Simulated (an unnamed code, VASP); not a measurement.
# Cross-check of Si54HC53 (H_C) between VASP and the unnamed code

Aim: how closely do two programs agree when they are given the same cell, functional and k mesh? The cell is taken from a series of runs on this material, whose earlier steps may have relaxed, scaled, displaced or heated it; both programs get it as it stands.

Method: plane waves, with VASP 6.6.1 beside it; r2SCAN, in the unnamed code.

### 1. The structure

The cell holds 108 atoms: 54 Si, 53 C and 1 H. Cell: a = 9.236 Å, b = 9.236 Å, c = 15.108 Å, α = 90.0°, β = 90.0°, γ = 120.0°. It derives from SiC (SiC (P6_3mc)). Nearest the centre at fractional (0.556, 0.444, 0.542): H108 at 0.97 Å, Si53 at 1.70 Å, Si47 at 1.78 Å, Si27 at 1.89 Å, Si29 at 1.95 Å, C88 at 3.02 Å, C75 at 3.02 Å, C77 at 3.03 Å.

### 2. The unnamed code: single point, r2SCAN

The unnamed code runs on its PAW soft_1 files.

A single point takes one fixed geometry, so differences don't come from the geometry; what else differs is listed under the comparison.

The input, input.yaml:

```yaml
crystal:
  checkpoint: "../qm1.relax_smeared.run"
  host: checkpoint
basis:
  ecutwfc: 500
  xc_grid: 2
hamiltonian:
  xc: r2scan
  pseudopotentials: { kind: paw, paw: { folder: soft_1 } }
kpoints:
  mp_grid: { grid: [2, 2, 2], shift: [0.5, 0.5, 0.5] }
scf:
  occupations: { method: fermi_dirac, width: 0.01 }
  max_iter: 100
output:
  forces: true
  eigenvalues: true
  charged_corrections: { defect_position: [0.555556, 0.444444, 0.541528] }
checkpoint:
  read: "../qm1.relax_smeared.run"
  write: "../qm1.point_neutral.run"
  compress: false
  write_wavefunctions: false
  write_every: 100000
magnetization:
  spin_polarized: true
  initial_magnetization: 1
  spin_locking: { lock_magnetization: hard }
```

Command:

```sh
$ dft run input.yaml --threads 4 --pin off --max-ram 15073MiB --backend cpu --events-out ev --progress --plain --runs-dir out
```

Numbers of over 12 decimals in the logs are rounded to 6 here.

The log of the run:

```text
Warning: This run holds its total moment fixed (magnetization.spin_locking.lock_magnetization: hard) and mixes its density by anderson or broyden (scf.mixing.algorithm, typed or taken by auto). Slabs with a fixed moment have converged under broyden above another state at the same moment, at the default mixing steps and at smaller ones, and under scf.lower_state_search: standard, light or off a state that such a mixer [...]
checkpoint.read: neither the saved density nor the saved orbitals are used: the state is of another total charge, and does not settle where this run's electrons and spins go. The run starts from its atoms. Which states do: the manual's quickstart, A charge series.
crystal.checkpoint: the structure is that of <dir>, a `relax` run, at its step 15: its result, under r2scan at a charge of -1 e; 108 atoms read, 0 with a starting moment; this deck's charge is 0 e; no density is read with it (checkpoint.read); crystal.structure_sha256 for this input is
Engine: dft, aarch64-unknown-linux-gnu
Pseudopotentials: kind: paw
Pseudopotential: Si, paw, valence charge 4, recommended cutoff 500 eV (meta_gga), soft_1/Si.paw
Pseudopotential: C, paw, valence charge 4, recommended cutoff 500 eV (meta_gga), soft_1/C.paw
Pseudopotential: H, paw, valence charge 1, recommended cutoff 500 eV (meta_gga), soft_1/H.paw
Functional definition: r2SCAN
  parameter k0 = 0.174
  parameter k1 = 0.065
  parameter a1 = 4.9479
  exchange = r2scan_x(k0 = k0, k1 = k1, a1 = a1)
  correlation = r2scan_c
Crystal: 108 atoms, lattice volume = 1116.095 Å³
Basis set: ecut = 500 eV, 28399 PW (Γ), exchange–correlation on 144×144×240 points (8 copies of the dense FFT grid, shifted against one another)
Bands: 323, of which v1, the nominal top of the filled ones, is band 215 counted from 1 (214 counted from 0)
Symmetry: 1 space group operations
Space group: P1 (ITA 1), of the structure as read, at distance tolerance 1.0e-4 Å
Magnetic group: BNS 1.1 (UNI 1), of the structure as read, at distance tolerance 1.0e-4 Å
k-points: 4 of 8 (time reversal used)
Non-local potential: Si, projectors of the file, l = 0: 2, l = 1: 2, l = 2: 1
Non-local potential: C, projectors of the file, l = 0: 2, l = 1: 2, l = 2: 1
Non-local potential: H, projectors of the file, l = 0: 2, l = 1: 1
PAW form: soft (Blöchl's): semilocal exchange-correlation on the pseudo side does not see the compensation charge
PAW frozen core: Si, regenerated for the run's functional (the file was generated under x = pbe(κ = 0.804, μ = 0.219515), c = pbe(β = 0.066725))
PAW frozen core: C, regenerated for the run's functional (the file was generated under x = pbe(κ = 0.804, μ = 0.219515), c = pbe(β = 0.066725))
PAW one-centre angular grid: Si, 302 points (default); XC on 160 Gauss nodes
PAW one-centre angular grid: C, 302 points (default); XC on 219 of its mesh's 2255 points in the sphere
PAW one-centre angular grid: H, 302 points (default); XC on 160 Gauss nodes
Initial density: superposition of atomic densities (chi_scale 0.1, normalization cell)
Starting moments: Σ|m| = 1 μB on 108 of 108 sites
Initial wavefunctions: pseudopotential atomic-orbital guess
Functional: x = r2scan, c = r2scan; τ floored in thin density (d = 2e-4 eV/Å³)
SCF iter   1: F=—  HF=-47963.229435 eV  |F-HF|=—  |Δ(HF+E_count)|=         —  Δρ=7.21e-2 (↑7.18e-2 ↓7.21e-2)  dr2=2.88e2  dr2_τ=7.45e0  dr2_m=5.73e-2  M=1.000 μB ∫|m|=1.009 μB  β_m=1.20  ethr=3.10e-3  ⟨swp⟩=6.0  Hψ=11900  notcnv=0  defer=582
preconditioner: auto → Resta (q_TF=auto, 2.326 Å⁻¹)  ε∞=3.9  [insulator: Δε(μ)=1.096 eV  Ē_g=13.568 eV  σ=0.010 eV  W_gap=1.00  n_scr=244 (ndim 8)  ℏωp=23.0 eV  f_vac=0.000  D(μ)=0.00/eV (n_scr^D=0)  ε∞_Penn≈3.9]
spin=Collinear: Resta preconditioning applied to the charge; magnetization (m = ρ↑ − ρ↓) channel mixes plain (no charge-response kernel on spin).
SCF iter   2: F=—  HF=-47906.755018 eV  |F-HF|=—  |Δ(HF+E_count)|=    5.65e1  Δρ=4.19e-2 (↑4.19e-2 ↓4.18e-2)  dr2=9.39e1  dr2_τ=3.90e-1  dr2_m=1.52e-3  M=1.000 μB ∫|m|=1.138 μB  β_m=1.20  ethr=3.10e-3  ⟨swp⟩=3.0  Hψ=4763  notcnv=0  defer=826  κ⁻¹=1.0e0(r=1)
SCF iter   3: F=—  HF=-47889.423778 eV  |F-HF|=—  |Δ(HF+E_count)|=    1.73e1  Δρ=1.58e-2 (↑1.58e-2 ↓1.58e-2)  dr2=7.84e0  dr2_τ=3.52e-2  dr2_m=8.32e-4  M=1.000 μB ∫|m|=1.251 μB  β_m=1.20  ethr=3.10e-3  ⟨swp⟩=3.0  Hψ=4748  notcnv=0  defer=826  κ⁻¹=6.1e-2(r=2)
[...]
k-point 2 ↑: bands = [... 211 lower, 9.0063, 9.2581, 9.5349, 10.1114, 11.5196, 12.0449, 12.1595, 12.3574, ... 104 higher]
  k-point 3 ↓: bands = [... 211 lower, 9.0514, 9.2615, 9.6049, 11.0232, 11.6853, 12.0288, 12.1906, 12.5172, ... 104 higher]
```

Elapsed: 7.2 min, on 4 threads of Arm Neoverse V2, shared host; peak memory 9 GiB.

### 3. VASP: single point, r2SCAN

The same cell, functional, mesh and smearing now go to VASP, with its own data sets.

Lines of VASP's logs that name or quote its potential files are left out.

The input, INCAR:

```
SYSTEM = Si54HC53
PREC = Accurate
ENCUT = 580
EDIFF = 1E-06
NELM = 200
ISMEAR = -1
SIGMA = 0.01
LREAL = Auto
ALGO = Normal
METAGGA = R2SCAN
LASPH = .TRUE.
NBANDS = 290
ISPIN = 2
MAGMOM = 0 0 -0 0 0 -0 -0 0 -0 0 0 -0 -0 -0 -0 0 -0 0 0 0 0 0 0 0 0 0 0.03 -0 0.02 0 0 -0 0 0 -0 0 0 0 -0 0 0 -0 0 0 -0 0 0.02 0 0 -0 0 -0 0.01 0 0 0 -0 0 0.02 -0 -0 0 0 0 0 0 0.01 -0 -0 0 0 0 0 -0 0 0 0.01 0 0 0.03 0.03 -0 0 0.01 -0 0 -0 0.02 0 0 0 -0 -0 0 -0 0 0.02 0.04 0 0 -0 -0 0.01 -0 0 0.02 -0 0.01
LORBIT = 11
LWAVE = .FALSE.
LCHARG = .FALSE.
ISIF = 2
ISYM = 0
NUPDOWN = 1
GGA_COMPAT = .FALSE.
LMIXTAU = .TRUE.
```

The input, POSCAR:

```
Si54HC53
1.0
    9.2359949282      0.0000000000      0.0000000000
   -4.6179974641      7.9986062370      0.0000000000
    0.0000000000      0.0000000000     15.1078644027
Si C H
54 53 1
Direct
    0.1131770704      0.2236334802      0.8320161093
    0.2200282299      0.1085588810      0.3319767391
    0.2255854148      0.1145366758      0.6650770554
[... 1 atom line left out ...]
    0.9961855821      0.9962771196      0.4991412067
[... 2 atom lines left out ...]
    0.2208151657      0.4425948019      0.3324792887
    0.2236907323      0.4461323673      0.6654060284
[... 1 atom line left out ...]
    0.9964094282      0.3328967409      0.4991285971
[... 5 atom lines left out ...]
    0.0025120330      0.6673015946      0.4998264753
[... 1 atom line left out ...]
    0.4473922973      0.2259938957      0.8311845871
    0.5555307112      0.1093103161      0.3319832271
    0.5570915361      0.1170549674      0.6647053107
[... 1 atom line left out ...]
    0.3324704553      0.9992629662      0.4991939996
[... 1 atom line left out ...]
    0.4450231684      0.5583838642      0.8340757473
    0.5546329341      0.4426419442      0.3328452876
    0.5622107665      0.4640977021      0.6660970892
[... 1 atom line left out ...]
    0.3261313810      0.3201358695      0.4975498139
[... 2 atom lines left out ...]
    0.5562583206      0.7744285919      0.3347850486
    0.5560083335      0.7797656633      0.6662131322
[... 1 atom line left out ...]
    0.3342059956      0.6633751003      0.4996236457
[... 5 atom lines left out ...]
    0.6649171388      0.9983314383      0.4995156249
[... 1 atom line left out ...]
    0.7807305115      0.5577869833      0.8333578917
    0.8892919693      0.4436977917      0.3315215347
    0.8887586670      0.4469091489      0.6652576545
[... 1 atom line left out ...]
    0.6592155212      0.3453472442      0.4931291512
[... 2 atom lines left out ...]
    0.8864775784      0.7747397381      0.3339010723
    0.8927248614      0.7804393021      0.6663310036
[... 1 atom line left out ...]
    0.6702083609      0.6468217164      0.5091546037
[... 3 atom lines left out ...]
    0.1127506548      0.2237448834      0.7073351890
[... 1 atom line left out ...]
    0.2146460854      0.1021807374      0.5406067808
[... 5 atom lines left out ...]
    0.2196811295      0.4413237804      0.5401103097
[... 2 atom lines left out ...]
    0.0002555586      0.6659395139      0.3740773680
[... 5 atom lines left out ...]
    0.3327478487      0.9993376491      0.3736088475
    0.4491079996      0.2300954281      0.7063072072
[... 1 atom line left out ...]
    0.5547780754      0.1158451868      0.5401255441
[... 2 atom lines left out ...]
    0.3296960086      0.3299444571      0.3719456405
    0.4428442634      0.5617890547      0.7118194863
[... 3 atom lines left out ...]
    0.3327488110      0.6649991248      0.3741621280
[... 2 atom lines left out ...]
    0.5554485608      0.7715756833      0.5418345200
[... 3 atom lines left out ...]
    0.7793613248      0.2244474239      0.7072376967
[... 4 atom lines left out ...]
    0.6678244773      0.3312559746      0.3692365758
    0.7833818715      0.5603882254      0.7103520999
[... 1 atom line left out ...]
    0.8854285671      0.4449223938      0.5403000468
[... 2 atom lines left out ...]
    0.6657630120      0.6623891772      0.3770765398
    0.7795436831      0.8903200893      0.7077047704
[... 1 atom line left out ...]
    0.8946332127      0.7798031230      0.5421633287
[... 1 atom line left out ...]
    0.4535782006      0.3947222230      0.5762001277
```

The input, KPOINTS:

```
Points of the shifted mesh
8
Reciprocal
 0.2500000000  0.2500000000  0.2500000000 1
 0.2500000000  0.2500000000  0.7500000000 1
 0.2500000000  0.7500000000  0.2500000000 1
 0.2500000000  0.7500000000  0.7500000000 1
 0.7500000000  0.2500000000  0.2500000000 1
 0.7500000000  0.2500000000  0.7500000000 1
 0.7500000000  0.7500000000  0.2500000000 1
 0.7500000000  0.7500000000  0.7500000000 1
```

The projector-augmented-wave data sets are Si, C and H (PBE family, release 64).

Command:

```sh
$ export OMP_NUM_THREADS=3
$ mpirun -np 1 vasp_std
```

The log of the run:

```text
[banner, memory and clock lines left out]
running    1 mpi-ranks, on    1 nodes
[...]
Offloading initialized ...    1 GPUs detected
[...]
|                                                                             |
|               ----> ADVICE to this user running VASP <----                  |
|                                                                             |
|     You enforced a specific xc type in the INCAR file but a different       |
|     [... a line on the potential file left out ...]
|     I HOPE YOU KNOW WHAT YOU ARE DOING!                                     |
|                                                                             |

 LDA part: xc-table for (None), standard interpolation
 POSCAR, INCAR and KPOINTS ok, starting setup
[...]
entering main loop
       N       E                     dE             d eps       ncg     rms          rms(c)
DAV:   1     0.120762292321E+04    0.12076E+04   -0.21562E+05  9280   0.151E+03
DAV:   2    -0.102337498482E+04   -0.22310E+04   -0.21037E+04 11240   0.256E+02
DAV:   3    -0.118789998520E+04   -0.16453E+03   -0.16260E+03 11336   0.640E+01
DAV:   4    -0.119170879430E+04   -0.38088E+01   -0.37915E+01 11232   0.106E+01
[...]
DAV:  15    -0.103182294269E+04   -0.12726E-05   -0.91874E-06 10624   0.606E-03    0.926E-03
DAV:  16    -0.103182294153E+04    0.11589E-05   -0.13401E-06  6232   0.241E-03    0.442E-03
DAV:  17    -0.103182294171E+04   -0.17289E-06   -0.53360E-07  6008   0.143E-03
   1 F= -.10318229E+04 E0= -.10318229E+04  d E =-.126480E-11  mag=     0.9978
```

From OUTCAR (step 3):

```text
  FREE ENERGIE OF THE ION-ELECTRON SYSTEM (eV)
  ---------------------------------------------------
  free  energy   TOTEN  =     -1031.8229417058 eV

  energy  without entropy=    -1031.8229417058  energy(sigma->0) =    -1031.82294171

 magnetization (x)
# of ion       s       p       d       tot
------------------------------------------
    1        0.000   0.000   0.000   0.000
    2        0.000   0.001   0.000   0.001
    3       -0.000  -0.000   0.000  -0.001
    4        0.000   0.000   0.000   0.000
    5        0.001   0.004   0.000   0.006
    6       -0.000  -0.000   0.000  -0.000
    7        0.000  -0.000   0.000  -0.000
    8        0.000   0.002   0.000   0.002
    9       -0.000  -0.001   0.000  -0.001
   10        0.000   0.001   0.000   0.001
   11        0.000   0.001   0.000   0.001
   12       -0.000  -0.000   0.000  -0.000
   13       -0.000  -0.000   0.000  -0.000
[...]
--------------------------------------------------
tot          0.084   0.399   0.000   0.482
```

The run ends at a pressure of -0.28 GPa, with forces up to 1.8 eV/Å.

### 4. Differences

Known differences besides the potentials themselves: VASP starts from the moments at which the unnamed code ended; VASP keeps PBE cores, the unnamed code makes them for the functional; the cutoff is 500 eV in the unnamed code and 580 eV in VASP (PREC = Accurate, projectors in real space); site moments are counted in spheres of each program's own size. Total energies have different zeros and are not compared.

Compared:

```
                             quantity  unnamed  VASP  difference
total moment, fixed by the input (μB)    1.00  1.00        0.00
                  moment on Si27 (μB)    0.03  0.11       -0.07
                  moment on Si29 (μB)    0.02  0.08       -0.06
```

Forces on 8 of the 108 atoms, those with the largest forces and the largest differences (eV/Å; atoms numbered as in POSCAR):

```
atom        unnamed x, y, z           VASP x, y, z
Si27  -0.111, -1.181, 1.348  -0.121, -1.180, 1.358
Si29  -1.449, -0.011, 0.202  -1.457, -0.017, 0.209
Si47   1.538, -0.085, 0.137   1.548, -0.084, 0.130
Si53   0.040, 1.017, -1.526   0.050, 1.028, -1.525
 C77   -0.363, 0.178, 0.002   -0.368, 0.169, 0.009
 C80    0.599, 0.141, 0.564    0.604, 0.143, 0.564
 C81   0.262, 0.018, -0.868   0.258, 0.022, -0.864
 C98  -0.324, 0.080, -0.918  -0.318, 0.083, -0.922
```

The forces differ by 3.1 meV/Å r.m.s., which is 1.2 % of the r.m.s. force of 0.252 eV/Å (both taken over all components).

### 5. Summary of results

```json
{
  "r.m.s. force difference (single point, r2SCAN)": "1.2 % of the r.m.s. force"
}
```

In words: The r.m.s. force difference is 1.2 % of the r.m.s. force (single point, r2SCAN), within the 3 % picked in this series as the mark of a large difference. Such differences can come from data sets, numerical settings and the points named under the comparisons, not from the functional's error against experiment.

[Lines on the potential files, build, host, timing and source positions are cut from VASP's logs without a mark.]

[Logs are printed without paths, hosts, clocks, repeated set-up lines and the standing remarks that a program may print on its own settings, such as how far it seeks lower states.]

[Hosts, paths, dates, database ids (printed as entryN), source tags and the programs' standing remarks are cut or masked in the printed files.]

[VASP runs that did not converge can be left out without a line of their own.]
